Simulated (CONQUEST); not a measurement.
# SiS2 (I-42d) in CONQUEST: equation of state, part 2 of 2

CONQUEST 1.3. The steps go on from the part before.

### Step 5. Equation of state, PBE, 22.34 Å³/atom

Input file Conquest_input:

```
IO.Title SiS2
IO.Coordinates coords.dat
IO.FractionalAtomicCoords T
IO.Iprint 2
IO.Iprint_init 1
General.NumberOfSpecies 2
General.PseudopotentialType hamann
AtomMove.TypeOfRun static
AtomMove.FullStress T
Grid.PointsAlongX 60
Grid.PointsAlongY 60
Grid.PointsAlongZ 96
DM.SolutionMethod diagon
Diag.MPMesh T
Diag.GammaCentred T
Diag.MPMeshX 5
Diag.MPMeshY 5
Diag.MPMeshZ 3
Diag.kT 0.00183747
minE.SCTolerance 1e-6
SC.MaxIters 100
IO.AtomChargeOutput T
%block ChemicalSpeciesLabel
1 32.070 S
2 28.090 Si
%endblock
```

Input file coords.dat:

```
   10.5054210148     0.0000000000     0.0000000000
    0.0000000000    10.5054210148     0.0000000000
    0.0000000000     0.0000000000    16.3914083586
12
  0.2500000000   0.2829888700   0.3750000000 1 T T T
  0.7500000000   0.7829888700   0.8750000000 1 T T T
  0.2829888700   0.7500000000   0.6250000000 1 T T T
  0.7829888700   0.2500000000   0.1250000000 1 T T T
  0.2170111300   0.7500000000   0.1250000000 1 T T T
  0.7170111300   0.2500000000   0.6250000000 1 T T T
  0.2500000000   0.2170111300   0.8750000000 1 T T T
  0.7500000000   0.7170111300   0.3750000000 1 T T T
  0.0000000000   0.0000000000   0.0000000000 2 T T T
  0.5000000000   0.5000000000   0.5000000000 2 T T T
  0.0000000000   0.5000000000   0.2500000000 2 T T T
  0.5000000000   0.0000000000   0.7500000000 2 T T T
```

Potentials or basis: PseudoDojo NC PBE, DZP, grid of 60 × 60 × 96 points.

Launch:

```bash
$ OMP_NUM_THREADS=1 Conquest
```

What it wrote:

```text
Simulation cell dimensions:    10.5054 a0 x    10.5054 a0 x    16.3914 a0

      Atomic coordinates (a0)
         Atom         X         Y         Z  Species
            1    2.6264    2.9729    6.1468        1
            2    7.8791    8.2256   14.3425        1
            3    2.9729    7.8791   10.2446        1
            4    8.2256    2.6264    2.0489        1
            5    2.2798    7.8791    2.0489        1
            6    7.5325    2.6264   10.2446        1
            7    2.6264    2.2798   14.3425        1
            8    7.8791    7.5325    6.1468        1
            9    0.0000    0.0000    0.0000        2
           10    5.2527    5.2527    8.1957        2
           11    0.0000    5.2527    4.0979        2
           12    5.2527    0.0000   12.2936        2

         Monkhorst-Pack mesh:   5 x   5 x   3 gamma-centred
        This calculation includes non-local pseudopotentials,
         with a maximum core radius of      7.12043063

    Job title: SiS2
    Job to be run: static calculation

[... 5 lines left out ...]
      Using Fermi-Dirac smearing

    Integration grid size:     60 x   60 x   96

    Integration grid spacing:  0.175 a0 x 0.175 a0 x 0.171 a0

    Number of species:  2
    --------------------------------------------------------
    |   #  mass (au)  Charge (e)  SF Rad (a0)  NSF  Label  |
    --------------------------------------------------------
    |   1     32.070       6.000        6.303   13  S      |
    |   2     28.090       4.000        7.354   13  Si     |
    --------------------------------------------------------
          SCF tolerance:                 0.00000100
          SCF iterations:               100

    The functional used will be GGA PBE96

           radial cut-off to be used is taken to be max PAO cut-off radius for this species:    6.083497

           greatest ang. mom. for making density from PAOs:  2

           radial cut-off to be used is taken to be max PAO cut-off radius for this species:    7.120431

           greatest ang. mom. for making density from PAOs:  2
    Minimum blocs/proc is     5400. Maximum blocs/proc is     5400
    set_atom_dens: In set_atomic_density, electrons :      64.000000000000
 matrix_size & matrix_size_padH =          156         156

    Screened ion int: energy:     -76.511062867945 Ha

    new_SC_potl: Starting.  Tolerance:  0.10000E-05

    PulayMixSC: Starting Pulay mixing, A_up =  0.500 A_dn =  0.500
    PulayMixSC: Spin non-polarised calculation.
          Harris-Foulkes Energy            :      -105.444560748448154 Ha
          (TS=0 as O(N) or entropic contribution is negligible)
          DFT Total Energy                 :      -105.349671405285818 Ha
          Total number of electrons        :        64.000000000005457
    PulayMixSC: Pulay iteration     1 residual:              0.26059E-02
          Harris-Foulkes Energy            :      -105.402225844537440 Ha
          (TS=0 as O(N) or entropic contribution is negligible)
          DFT Total Energy                 :      -105.395464626728327 Ha
          Total number of electrons        :        64.000053511069765
    PulayMixSC: Pulay iteration     2 residual:              0.10909E-02
          Harris-Foulkes Energy            :      -105.399598514323245 Ha
          (TS=0 as O(N) or entropic contribution is negligible)
          DFT Total Energy                 :      -105.398419501072283 Ha
          Total number of electrons        :        64.000085075659882
    PulayMixSC: Pulay iteration     3 residual:              0.47364E-03
          Harris-Foulkes Energy            :      -105.399085499336394 Ha
          (TS=0 as O(N) or entropic contribution is negligible)
          DFT Total Energy                 :      -105.399022725885146 Ha
          Total number of electrons        :        64.000107328618753
    PulayMixSC: Pulay iteration     4 residual:              0.73545E-04
          Harris-Foulkes Energy            :      -105.399061916871460 Ha
          (TS=0 as O(N) or entropic contribution is negligible)
          DFT Total Energy                 :      -105.399061380482806 Ha
          Total number of electrons        :        64.000110744253547
    PulayMixSC: Pulay iteration     5 residual:              0.11259E-04
          Harris-Foulkes Energy            :      -105.399061576678605 Ha
          (TS=0 as O(N) or entropic contribution is negligible)
          DFT Total Energy                 :      -105.399061570744493 Ha
          Total number of electrons        :        64.000111110628268
    PulayMixSC: Pulay iteration     6 residual:              0.92175E-06
    PulayMixSC: Reached SCF tolerance of  0.92175E-06 after      6 iterations
      | Number of electrons      =        64.000111
      |* band energy as 2Tr[K.H] =       -27.480267054341379 Ha
      |  screened ion-ion energy =       -76.511062867945171 Ha
      |  Ha correction           =        -0.599969790976604 Ha
      |  XC correction           =        -0.807750993039956 Ha
      |* Harris-Foulkes energy   =      -105.399061576678605 Ha
      |* DFT total energy        =      -105.399061570744493 Ha
      |  estimated accuracy      =        -0.000000005934112 Ha

    force: Forces on atoms (Ha/a0)
    force:  Atom   X              Y              Z
    force:     1  -0.0000000000  -0.0103077435  -0.0000000000
    force:     2  -0.0000000000  -0.0103077435  -0.0000000000
    force:     3  -0.0103077435  -0.0000000000   0.0000000000
    force:     4  -0.0103077435   0.0000000000  -0.0000000000
    force:     5   0.0103077435   0.0000000000   0.0000000000
    force:     6   0.0103077435   0.0000000000  -0.0000000000
    force:     7  -0.0000000000   0.0103077435   0.0000000000
    force:     8   0.0000000000   0.0103077435   0.0000000000
    force:     9   0.0000000000   0.0000000000   0.0000000000
    force:    10   0.0000000000   0.0000000000   0.0000000000
    force:    11  -0.0000000000   0.0000000000  -0.0000000000
    force:    12  -0.0000000000   0.0000000000   0.0000000000

    force: Maximum force :        0.01030774(Ha/a0) on atom         5 in x direction
    force: Force Residual:        0.00841624 Ha/a0
    force: Total stress:         -3.16312491     0.00000000    -0.00000000 GPa
                             0.00000000    -3.16312491     0.00000000
                            -0.00000000     0.00000000    -2.19375428
    force: Average pressure:      2.84000137 GPa

    force: Finished force
    get_E_and_F: Change in energy during last step of electronic optimisation:  0.34019E-06

    BIBLIOGRAPHY: Please consider citing the following references in the conquest.bib file

    CONQUEST:         Bowler2002pt, Miyazaki2004, Nakata2020
    Basis:            Bowler2019
    DM:               Bowler:2006xr
    Pseudopotentials: Hamann2013, Bowler2019
    XC functional:    Perdew1996
```

It took 58 s on 1 thread of Intel Xeon Platinum 8488C (Sapphire Rapids), shared host; peak memory 1.4 GiB.

Results:

```yaml
Free_energy: -2868.0546 eV
Pressure: 2.8 GPa
Largest_force: 0.530 eV/Å
Band_gap_on_the_k_mesh: 3.16 eV
Mulliken_charges: S -0.18; Si +0.36 e
```

Caveat: Mulliken charges move with the basis; an odd mesh through Γ misses points on the zone boundary, where band edges often lie; the basis of atomic orbitals isn't converged, which shifts pressures, moduli and gaps.

### Step 6. Equation of state, PBE, 22.79 Å³/atom (volume scaled by 1.02)

Conquest_input is that of step 5.

Edit coords.dat of step 5 so:

```diff
@@ -1,4 +1,4 @@
-   10.5054210148     0.0000000000     0.0000000000
-    0.0000000000    10.5054210148     0.0000000000
-    0.0000000000     0.0000000000    16.3914083586
+   10.5749953670     0.0000000000     0.0000000000
+    0.0000000000    10.5749953670     0.0000000000
+    0.0000000000     0.0000000000    16.4999638955
 12
```

Potentials or basis: PseudoDojo NC PBE, DZP, grid of 60 × 60 × 96 points.

Launch:

```bash
$ OMP_NUM_THREADS=1 Conquest
```

Run time: 63 s. Hardware: 1 thread of Intel Xeon Platinum 8488C (Sapphire Rapids), shared host; peak memory 1.4 GiB.

The run converged. Its results:

| Quantity | Value |
| --- | --- |
| Free energy | -2868.1221 eV |
| Pressure | 1.2 GPa |
| Largest force | 0.306 eV/Å |
| Band gap on the k mesh | 3.19 eV |
| Mulliken charges | S -0.18; Si +0.37 e |

Caveat: Mulliken charges move with the basis; an odd mesh through Γ misses points on the zone boundary, where band edges often lie; the basis of atomic orbitals isn't converged, which shifts pressures, moduli and gaps.

### Step 7. Equation of state, PBE, 23.23 Å³/atom (volume scaled by 1.04)

Conquest_input is that of step 6.

Edit coords.dat of step 6 so:

```diff
@@ -1,4 +1,4 @@
-   10.5749953670     0.0000000000     0.0000000000
-    0.0000000000    10.5749953670     0.0000000000
-    0.0000000000     0.0000000000    16.4999638955
+   10.6436660923     0.0000000000     0.0000000000
+    0.0000000000    10.6436660923     0.0000000000
+    0.0000000000     0.0000000000    16.6071095205
 12
```

Launch:

```bash
$ OMP_NUM_THREADS=1 Conquest
```

Wall time 62 s (1 thread of Intel Xeon Platinum 8488C (Sapphire Rapids), shared host); peak memory 1.4 GiB.

Results (log left out):

- Free energy: -2868.1382 eV
- Pressure: -0.3 GPa
- Largest force: 0.095 eV/Å
- Band gap on the k mesh: 3.18 eV
- Mulliken charges: S -0.19; Si +0.37 e

Caveat: Mulliken charges move with the basis; an odd mesh through Γ misses points on the zone boundary, where band edges often lie; the basis of atomic orbitals isn't converged, which shifts pressures, moduli and gaps.

### Step 8. Equation of state, PBE, 23.68 Å³/atom (volume scaled by 1.06)

Conquest_input is that of step 7.

Edit coords.dat of step 7 so:

```diff
@@ -1,4 +1,4 @@
-   10.6436660923     0.0000000000     0.0000000000
-    0.0000000000    10.6436660923     0.0000000000
-    0.0000000000     0.0000000000    16.6071095205
+   10.7114619717     0.0000000000     0.0000000000
+    0.0000000000    10.7114619717     0.0000000000
+    0.0000000000     0.0000000000    16.7128901400
 12
```

Launch:

```bash
$ OMP_NUM_THREADS=1 Conquest
```

It took 61 s on 1 thread of Intel Xeon Platinum 8488C (Sapphire Rapids), shared host; peak memory 1.4 GiB.

The run converged. Its results:

```
Free energy            : -2868.1064 eV
Pressure               : -1.6 GPa
Largest force          : 0.097 eV/Å
Band gap on the k mesh : 3.14 eV
Mulliken charges       : S -0.19; Si +0.38 e
```

Caveat: Mulliken charges move with the basis; an odd mesh through Γ misses points on the zone boundary, where band edges often lie; the basis of atomic orbitals isn't converged, which shifts pressures, moduli and gaps.

### Step 9. Equation of state, PBE

Potentials or basis: PseudoDojo NC PBE, DZP, grid of 60 × 60 × 96 points.

This step only gathers the single runs of the series.

What came out:

- Equilibrium volume: 23.15 Å³/atom
- Bulk modulus at fixed shape and positions: 74 GPa
- Pressure derivative of the bulk modulus: 4.4

Energy against volume, from the lowest point:
| volume (Å³/atom) | energy (meV/atom) |
| --- | --- |
| 20.999 | 54.88 |
| 21.446 | 33.17 |
| 21.892 | 17.35 |
| 22.339 | 6.96 |
| 22.786 | 1.34 |
| 23.233 | 0.00 |
| 23.679 | 2.65 |

Caveat: the DZP basis gives volumes some 2 % larger than converged bases do, and moduli off by several per cent; the cell was scaled at fixed shape and fractional positions, which overstates the stiffness of a crystal with free parameters, most of all of layers and chains; the basis of atomic orbitals isn't converged, which shifts pressures, moduli and gaps.
